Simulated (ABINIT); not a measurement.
# SnSe2 (P-3m1) in ABINIT: settings compared, part 3 of 3

ABINIT 10.8.3 (patched build). The steps go on from the part before.

**6. Band structure, LDA-PZ**

Contents of run.abi:

```
ndtset 2

pp_dirpath "./"
pseudos "Sn.LDA_PW-JTH_sp.xml, Se.LDA_PW-JTH.xml"

acell 7.2017462609 7.2017462609 11.5953595007
rprim
     1.0000000000     0.0000000000     0.0000000000
    -0.5000000000     0.8660254038     0.0000000000
     0.0000000000     0.0000000000     1.0000000000
ntypat 2
znucl 50 34
natom 3
typat 1 2 2
xcart
     0.0000000000     0.0000000000     0.0000000000
     1.9055000002     1.1001409378     4.6081360000
    -0.0000000002     2.2002818760     1.5278640000 Angstrom

ecut 15.0
pawecutdg 30.0

ixc 2

occopt 3
tsmear 0.05 eV

nstep 100

iomode 3
prtwf 0
prteig 0
prtebands 0
prtden1 1

kptopt1 1
ngkpt1 8 8 5
nshiftk1 1
shiftk1 0.0 0.0 0.0
nband1 12
tolvrs1 1.0e-9

iscf2 -2
getden2 1
nband2 16
nbdbuf2 2
tolwfr2 1.0e-12
kptopt2 -7
ndivsm2 8
prteig2 1
kptbounds2
     0.0000000000     0.0000000000     0.0000000000
     0.5000000000     0.0000000000     0.0000000000
     0.3333333333     0.3333333333     0.0000000000
     0.0000000000     0.0000000000     0.0000000000
     0.0000000000     0.0000000000     0.5000000000
     0.5000000000     0.0000000000     0.5000000000
     0.3333333333     0.3333333333     0.5000000000
     0.0000000000     0.0000000000     0.5000000000
```

Potentials or basis: JTH PAW LDA v2.0 sp.

On the command line:

```console
$ abinit run.abi > log 2>&1
```

run.abo:

```text
.Version 10.8.3 of ABINIT
 DATASET    1 : space group P-3 m 1 (#164); Bravais hP (primitive hexag.)
================================================================================
 Values of the parameters that define the memory need for DATASET  1.
     intxc =       0    ionmov =       0      iscf =      17    lmnmax =      13
     lnmax =       5     mgfft =      45  mpssoang =       3    mqgrid =    3001
     natom =       3  nloc_mem =       2    nspden =       1   nspinor =       1
    nsppol =       1      nsym =      12    n1xccc =       1    ntypat =       2
    occopt =       3   xclevel =       1
       mpw =        1460          nfft =       32805          nkpt =          40
 PAW method is used; the additional fine FFT grid is defined by:
   mgfftf=        60    nfftf =     77760
================================================================================
================================================================================

 DATASET    2 : space group P-3 m 1 (#164); Bravais hP (primitive hexag.)
================================================================================
 Values of the parameters that define the memory need for DATASET  2.
     intxc =       0    ionmov =       0      iscf =      -2    lmnmax =      13
     lnmax =       5     mgfft =      45  mpssoang =       3    mqgrid =    3001
     natom =       3  nloc_mem =       2    nspden =       1   nspinor =       1
    nsppol =       1      nsym =      12    n1xccc =       1    ntypat =       2
    occopt =       3   xclevel =       1
       mpw =        1466          nfft =       32805          nkpt =          91
 PAW method is used; the additional fine FFT grid is defined by:
   mgfftf=        60    nfftf =     77760
================================================================================
================================================================================

--------------------------------------------------------------------------------
------------- Echo of variables that govern the present computation ------------
--------------------------------------------------------------------------------
 -outvars: echo values of preprocessed input variables --------
            acell      7.2017462609E+00  7.2017462609E+00  1.1595359501E+01 Bohr
              amu      1.18710000E+02  7.89600000E+01
             ecut      1.50000000E+01 Hartree
           getden1          0
           getden2          1
             iscf1         17
             iscf2         -2
                       outvar_i_n : Printing only first  50 k-points.
              ixc           2
           jdtset        1    2
                       outvar_i_n : Printing only first  50 k-points.
           kptopt1          1
           kptopt2         -7
         kptrlatt        8    0    0      0    8    0      0    0    5
          kptrlen1     5.76139701E+01
          kptrlen2     3.00000000E+01
            natom           3
            nband1         12
            nband2         16
           nbdbuf1          0
           nbdbuf2          2
           ndtset           2
           ndivsm1          0
           ndivsm2          8
            ngfft          27      27      45
          ngfftdg          36      36      60
             nkpt1         40
             nkpt2         91
            nstep         100
             nsym          12
           ntypat           2
           occopt           3
        pawecutdg      3.00000000E+01 Hartree
        prtebands           0
[... 823 lines left out ...]

--- !ResultsGS
iteration_state: {dtset: 2, }
comment   : Summary of ground state results
lattice_vectors:
- [  7.2017463,   0.0000000,   0.0000000, ]
- [ -3.6008731,   6.2368952,   0.0000000, ]
- [  0.0000000,   0.0000000,  11.5953595, ]
lattice_lengths: [   7.20175,    7.20175,   11.59536, ]
lattice_angles: [ 90.000,  90.000, 120.000, ] # degrees, (23, 13, 12)
lattice_volume:   5.2082339E+02
convergence: {deltae:  0.000E+00, res2:  0.000E+00, residm:  9.978E-13, diffor:  0.000E+00, }
etotal    :  -2.30615268E+01
entropy   :   0.00000000E+00
fermie    :   2.07548974E-02
cartesian_stress_tensor: null
pressure_GPa: null
xred      :
- [  0.0000E+00,   0.0000E+00,   0.0000E+00, Sn]
- [  6.6667E-01,   3.3333E-01,   7.5100E-01, Se]
- [  3.3333E-01,   6.6667E-01,   2.4900E-01, Se]
cartesian_forces: null
force_length_stats: {min: null, max: null, mean: null, }
...

 Integrated electronic density in atomic spheres:
 ------------------------------------------------
 Atom  Sphere_radius  Integrated_density
    1        2.70162          2.54015481
    2        2.21132          3.93806771
    3        2.21132          3.93806771

================================================================================

 ----iterations are completed or convergence reached----

 Mean square residual over all n,k,spin=   48.181E-14; max=  99.781E-14
 reduced coordinates (array xred) for    3 atoms
       0.000000000000      0.000000000000      0.000000000000
       0.666666666667      0.333333333333      0.751000000170
       0.333333333333      0.666666666667      0.248999999830

 cartesian coordinates (angstrom) at end:
    1      0.00000000000000     0.00000000000000     0.00000000000000
    2      1.90549999869437     1.10014093720680     4.60813599791765
    3     -0.00000000000000     2.20028187441359     1.52786399791765
 length scales=  7.201746260900  7.201746260900 11.595359500700 bohr
              =  3.810999997389  3.810999997389  6.135999995835 angstroms
 Eigenvalues (hartree) for nkpt=  91  k points:
 kpt#   1, nband= 16, wtk=  1.00000, kpt=  0.0000  0.0000  0.0000 (reduced coord)
  -0.50952   -0.44363   -0.21974   -0.01744   -0.01744   -0.00719   -0.00719    0.00833
   0.03928    0.11171    0.17507    0.17507    0.30338    0.33648    0.33648    0.35275
 kpt#   2, nband= 16, wtk=  1.00000, kpt=  0.0333  0.0000  0.0000 (reduced coord)
  -0.50911   -0.44339   -0.21964   -0.02529   -0.02055   -0.00891   -0.00502    0.00875
   0.04487    0.11498    0.17310    0.17595    0.30556    0.32957    0.33715    0.35261
 kpt#   3, nband= 16, wtk=  1.00000, kpt=  0.0667  0.0000  0.0000 (reduced coord)
  -0.50787   -0.44267   -0.21937   -0.04096   -0.02670   -0.01603   -0.00158    0.00921
   0.05735    0.12341    0.16832    0.17850    0.31064    0.31581    0.33900    0.35153
 kpt#   4, nband= 16, wtk=  1.00000, kpt=  0.1000  0.0000  0.0000 (reduced coord)
  -0.50581   -0.44152   -0.21904   -0.05872   -0.03380   -0.02664    0.00120    0.00908
   0.07107    0.13308    0.16452    0.18243    0.29974    0.31684    0.34157    0.34793
 kpt#   5, nband= 16, wtk=  1.00000, kpt=  0.1333  0.0000  0.0000 (reduced coord)
  -0.50296   -0.43996   -0.21886   -0.07658   -0.04124   -0.03879    0.00299    0.00833
   0.08248    0.13752    0.16871    0.18729    0.28540    0.31599    0.34447    0.34802
 kpt#   6, nband= 16, wtk=  1.00000, kpt=  0.1667  0.0000  0.0000 (reduced coord)
  -0.49934   -0.43810   -0.21914   -0.09348   -0.05137   -0.04870    0.00383    0.00696
[... 242 lines left out ...]
  -0.49649   -0.45172   -0.19387   -0.07063   -0.05311   -0.04812   -0.01977   -0.00616
   0.09334    0.14321    0.18554    0.19001    0.26457    0.30920    0.33369    0.35073
 kpt#  88, nband= 16, wtk=  1.00000, kpt=  0.0588  0.0588  0.5000 (reduced coord)
  -0.49941   -0.45363   -0.19033   -0.06796   -0.04212   -0.03818   -0.01531   -0.00325
   0.09469    0.13348    0.17573    0.17856    0.27665    0.30851    0.32570    0.35540
 kpt#  89, nband= 16, wtk=  1.00000, kpt=  0.0392  0.0392  0.5000 (reduced coord)
  -0.50151   -0.45504   -0.18796   -0.06804   -0.03183   -0.02813   -0.01012   -0.00164
   0.09443    0.12260    0.16895    0.17049    0.29061    0.30628    0.31974    0.35311
 kpt#  90, nband= 16, wtk=  1.00000, kpt=  0.0196  0.0196  0.5000 (reduced coord)
  -0.50279   -0.45590   -0.18662   -0.06853   -0.02388   -0.02234   -0.00429   -0.00131
   0.09303    0.11334    0.16555    0.16602    0.30376    0.30537    0.31619    0.34292
 kpt#  91, nband= 16, wtk=  1.00000, kpt=  0.0000  0.0000  0.5000 (reduced coord)
  -0.50322   -0.45619   -0.18618   -0.06873   -0.02070   -0.02070   -0.00148   -0.00148
   0.09224    0.10960    0.16462    0.16462    0.30266    0.31504    0.31504    0.33418

== END DATASET(S) ==============================================================
================================================================================

 -outvars: echo values of variables after computation  --------
            acell      7.2017462609E+00  7.2017462609E+00  1.1595359501E+01 Bohr
           etotal1    -2.3061526808E+01
            fcart1    -2.4925854791E-29  1.5830043871E-28 -0.0000000000E+00
                       4.9851709583E-29 -2.3025518357E-28 -1.0401495037E-02
                      -2.4925854791E-29  7.1954744867E-29  1.0401495037E-02
            rprim      1.0000000000E+00  0.0000000000E+00  0.0000000000E+00
                      -5.0000000000E-01  8.6602540380E-01  0.0000000000E+00
                       0.0000000000E+00  0.0000000000E+00  1.0000000000E+00
           strten1    -1.7787523541E-05 -1.7787523728E-05 -7.4607825343E-05
                       0.0000000000E+00  0.0000000000E+00  0.0000000000E+00
           xangst      0.0000000000E+00  0.0000000000E+00  0.0000000000E+00
                       1.9054999987E+00  1.1001409372E+00  4.6081359979E+00
                      -7.0517665732E-17  2.2002818744E+00  1.5278639979E+00
             xred      0.0000000000E+00  0.0000000000E+00  0.0000000000E+00
                       6.6666666667E-01  3.3333333333E-01  7.5100000017E-01
                       3.3333333333E-01  6.6666666667E-01  2.4899999983E-01
 Calculation completed.
```

Hardware: 1 thread of Arm Neoverse V1, shared host.

What came out:

* Free energy: -627.5361 eV
* Pressure: 1.1 GPa
* Largest force: 0.535 eV/Å
* Band gap on the k mesh: 0.64 eV, indirect (least direct gap 0.84 eV)
* Band gap along the path: 0.67 eV, indirect (least direct gap 0.84 eV)
* Valence electrons inside the program's atomic spheres: Sn 2.54; Se 3.94

Forces on the atoms (eV/Å):
```
Sn   0.000  0.000  0.000
Se   0.000  0.000 -0.535
Se   0.000  0.000  0.535
```

Levels at the corners of the path, in eV from the valence-band top:
```tsv
point	band 4	band 5	band 6	band 7	band 8	band 9	band 10	band 11	band 12	band 13
Γ	-0.75	-0.75	-0.47	-0.47	-0.05	0.80	2.77	4.49	4.49	7.98
M	-4.59	-3.00	-2.76	-1.33	-0.38	0.97	3.60	5.26	5.32	7.13
K	-3.83	-3.83	-3.45	-1.63	-1.63	1.21	6.51	6.51	7.05	7.26
Γ	-0.75	-0.75	-0.47	-0.47	-0.05	0.80	2.77	4.49	4.49	7.98
A	-2.14	-0.84	-0.84	-0.31	-0.31	2.24	2.71	4.21	4.21	7.96
L	-5.04	-2.59	-2.07	-0.95	-0.78	0.67	4.09	4.65	5.72	6.21
H	-4.34	-4.34	-3.83	-0.44	-0.44	2.37	4.54	4.54	6.03	8.03
A	-2.14	-0.84	-0.84	-0.31	-0.31	2.24	2.71	4.21	4.21	7.96
```

Caveat: spin-orbit coupling is left out, which moves the levels of the heavy elements; this set keeps more shells in the core, which shifts pressures and gaps.

**7. Summary**

```tsv
level	potentials or basis	gap on the mesh (eV)	largest force (eV/Å)
RPBE	JTH PAW PBE v2.0	0.88	0.83
LDA-PZ	JTH PAW LDA v2.0	0.67	0.49
WC	JTH PAW PBE v2.0	0.72	0.65
HCTH407	JTH PAW PBE v2.0 sp	0.91	0.41
LDA-PZ	JTH PAW LDA v2.0 sp	0.64	0.53
```

Alike in all rows: task band structure; no spin polarisation; cell as given; k mesh 8 × 8 × 5; cutoff (eV) 408; smearing fermi-dirac 0.05 eV.

Caveats: spin-orbit coupling is left out, which moves the levels of the heavy elements; an odd mesh through Γ misses points on the zone boundary, where band edges often lie (some runs); the PAW data sets were made with another functional, which shifts forces and pressure a little (some runs); this functional lacks dispersion, which binds the layers, so the pressure and a relaxed spacing across them are unreliable (some runs); this set keeps more shells in the core, which shifts pressures and gaps (some runs).

Total energies depend on the potentials used, so only differences within one code and one set of settings carry meaning.
